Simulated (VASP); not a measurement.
Wanted: the native input for a VASP 6.6.1 run.

* Task: band structure
* Functional: PBE
* Potentials or basis: VASP PAW PBE potentials, release 64 (Te, In)
* Cutoff: 500 eV
* k mesh: 8 × 8 × 8
* Occupations: fermi-dirac, width 0.05 eV
* Spin: no spin polarisation
* Further INCAR settings: ALGO = Normal; EDIFF = 1e-06

Crystal: InTe.

```xyz
2
Lattice="0.0000 3.0800 3.0800 3.0800 0.0000 3.0800 3.0800 3.0800 0.0000" Properties=species:S:1:pos:R:3 pbc="T T T"
Te    3.0800    3.0800    3.0800
In    0.0000    0.0000    0.0000
```

The input as run:

POSCAR

```
InTe
1.0
    0.0000000000      3.0800000000      3.0800000000
    3.0800000000      0.0000000000      3.0800000000
    3.0800000000      3.0800000000      0.0000000000
Te In
1 1
Direct
    0.5000000000      0.5000000000      0.5000000000
    0.0000000000      0.0000000000      0.0000000000
```

INCAR.step1

```
SYSTEM = InTe
  ALGO = Normal
  EDIFF = 1E-6
  ENCUT = 500
  GGA = PE
  ISIF = 2
  ISMEAR = -1
  LASPH = .True.
  LCHARG = .True.
  LREAL = .False.
  LWAVE = .False.
  NELM = 80
  PREC = Accurate
  SIGMA = 0.05
```

KPOINTS.step1

```
k-points
0
Gamma
  8 8 8
  0 0 0
```

INCAR.step2

```
SYSTEM = InTe
  ALGO = Normal
  EDIFF = 1E-6
  ENCUT = 500
  GGA = PE
  ICHARG = 11
  ISIF = 2
  ISMEAR = 0
  LASPH = .True.
  LCHARG = .False.
  LREAL = .False.
  LWAVE = .False.
  NELM = 80
  PREC = Accurate
  SIGMA = 0.05
```

KPOINTS.step2

```
path GXWKGLUWLK,UX
10
line-mode
reciprocal
 0.0000000000  0.0000000000  0.0000000000  G
 0.5000000000  0.0000000000  0.5000000000  X

 0.5000000000  0.0000000000  0.5000000000  X
 0.5000000000  0.2500000000  0.7500000000  W

 0.5000000000  0.2500000000  0.7500000000  W
 0.3750000000  0.3750000000  0.7500000000  K

 0.3750000000  0.3750000000  0.7500000000  K
 0.0000000000  0.0000000000  0.0000000000  G

 0.0000000000  0.0000000000  0.0000000000  G
 0.5000000000  0.5000000000  0.5000000000  L

 0.5000000000  0.5000000000  0.5000000000  L
 0.6250000000  0.2500000000  0.6250000000  U

 0.6250000000  0.2500000000  0.6250000000  U
 0.5000000000  0.2500000000  0.7500000000  W

 0.5000000000  0.2500000000  0.7500000000  W
 0.5000000000  0.5000000000  0.5000000000  L

 0.5000000000  0.5000000000  0.5000000000  L
 0.3750000000  0.3750000000  0.7500000000  K

 0.6250000000  0.2500000000  0.6250000000  U
 0.5000000000  0.0000000000  0.5000000000  X
```

Potentials or basis: VASP PAW PBE potentials, release 64 (Te, In).

Launch:

```bash
$ cat potpaw_PBE.64/Te/POTCAR potpaw_PBE.64/In/POTCAR > POTCAR
$ cp INCAR.step1 INCAR
$ cp KPOINTS.step1 KPOINTS
$ mpirun -np 1 vasp_std > vasp.out
$ cp INCAR.step2 INCAR
$ cp KPOINTS.step2 KPOINTS
$ mpirun -np 1 vasp_std > vasp.out
```

Results of the run:

The band gap along the path is none (metal or under the smearing width).

Caveat: the log is that of the step along the path at fixed density, whose energy, stress, charges and moments have no meaning; spin-orbit coupling is left out, which moves the levels of the heavy elements.

Wall time 12 s on 1 thread of Intel(R) Xeon(R) 6975P-C (Granite Rapids), on a shared host, peak memory 0.21 GiB.
